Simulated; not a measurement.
**Structures of GaN: which is lowest?**

Plane-wave DFT with scalar-relativistic PAW potentials, cutoff 420 eV, Γ-centred meshes chosen by cell and gap, Gaussian smearing with energies taken to zero width. Every cell was relaxed (cell and atoms) in a run of its own, within the symmetry of its start. Functional: PBE+D3(BJ).

Relaxed structures (starts from databases or built by putting these elements on another compound's sites):
A. F-43m, 2 atoms in the computed cell, a = 4.518 Å; sites (symmetry × multiplicity) Ga -43m × 4, N -43m × 4; start: database
B. P6_3mc, 4 atoms in the computed cell, a = 3.197 Å, c = 5.209 Å; sites (symmetry × multiplicity) Ga 3m. × 2, N 3m. × 2; start: database

Task: Rank them by energy. Could pressure change the order?

Result:
```tsv
structure	group	E − E(lowest) (meV/atom)	V (Å³/atom)	gap on mesh (eV)
B	P6_3mc	0.0	11.52	1.84
A	F-43m	5.0	11.53	1.67
```

B is lowest, 5 meV/atom under A. The two lowest differ in volume by under 3 %, too little for a first-order estimate of what pressure does to that pair (other pairs aren't weighed here); with rigid cells even 3 % in favour of the higher one would need about 2 GPa. Other structures may lie lower than all of these, and vibrations aren't counted.

Run times: of two timed runs behind this (PBE+D3(BJ) cell relaxation; inputs of 2 to 4 atoms), the shorter took 4.7 s of wall time and the longer 15 s, on 1 to 8 threads of AMD EPYC 7571 or Intel Xeon 6975P-C (Granite Rapids). The hosts were shared, and the program was a development build.
